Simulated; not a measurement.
**Field gradients of Ba₂H₃NO₆ from run to run**

Cell of run 1: a measured structure from the Crystallography Open Database (COD), ions relaxed with PBE at fixed cell.

```xyz
12
Lattice="6.9069 0.0000 0.0000 -3.4535 5.9816 0.0000 0.0000 0.0000 3.8028" Properties=species:S:1:pos:R:3 pbc="T T T"
Ba    0.0000    3.9877    0.0000
Ba    3.4535    1.9939    0.0000
H     2.1245    0.0000    1.9014
H     2.3912    4.1417    1.9014
H    -1.0623    1.8399    1.9014
N     0.0000    0.0000    0.0000
O     0.6308    1.0925    0.0000
O    -2.8227    4.8890    0.0000
O     5.6453    0.0000    0.0000
O     3.0973    0.0000    1.9014
O     1.9048    3.2992    1.9014
O    -1.5486    2.6823    1.9014
```

Sites (sets of like atoms) are named by element and the number of their first atom in this list.

All runs are DFT with the program (plane waves and PAW, scalar-relativistic unless spin–orbit coupling is named, Γ-centred meshes, Fermi–Dirac smearing where given) in this cell.

Run 1: PBE, atoms relaxed; 420 eV, 4×4×6 k-points, smearing 0.02 eV.
Run 2: r2SCAN, at the relaxed atoms; 500 eV, 4×4×6 k-points, smearing 0.02 eV.
Run 3: PBE, gradients read without the response of the cores, at the relaxed atoms; 420 eV, 4×4×6 k-points, smearing 0.02 eV.

**Question.** What does each run give, and what moves the gradients most?

**Answer.** 

```
run   Ba V_zz (η)    N V_zz (η)  O7 V_zz (η)  O10 V_zz (η)
  1  -7.33 (0.00)  -1.22 (0.00)  21.2 (0.82)  13.29 (0.02)
  2  -7.54 (0.00)  -0.49 (0.00)  22.0 (0.83)  14.07 (0.03)
  3  -7.17 (0.00)  -1.35 (0.00)  21.8 (0.81)  13.65 (0.02)
```

V_zz in 10²¹ V/m²; 4 of the 5 sets of like atoms are followed. Against run 1, the gradient tensors on these sites move by at most 0.87 in run 2 (O7), 0.58 in run 3 (O7). Taken one at a time, the functional (r2SCAN with its higher cutoff) moves the tensors on these sites by up to 0.87 (largest principal value of the change, on O7), the response of the cores by 0.58 (O7).

Without spin–orbit coupling (the program notes it for Ba) the gradients can shift by some per cent, and by up to a factor of two, as the program warns. In run 2 the atoms aren't at the calculated equilibrium (largest force 0.60 eV/Å). The entry's hydrogen positions were far off; the other atoms hardly move on relaxation.

Cost: 3 timed runs behind this (inputs of 12 atoms) took 13 to 46 s of wall time each, on one thread of Intel Xeon 6975P-C (Granite Rapids). Launch command: `dft run input.yaml --threads 1 --pin off --max-ram 2560MiB --backend cpu --events-out ev --progress --plain --runs-dir out`. The hosts were shared, so the times are rough. The program was a development build.
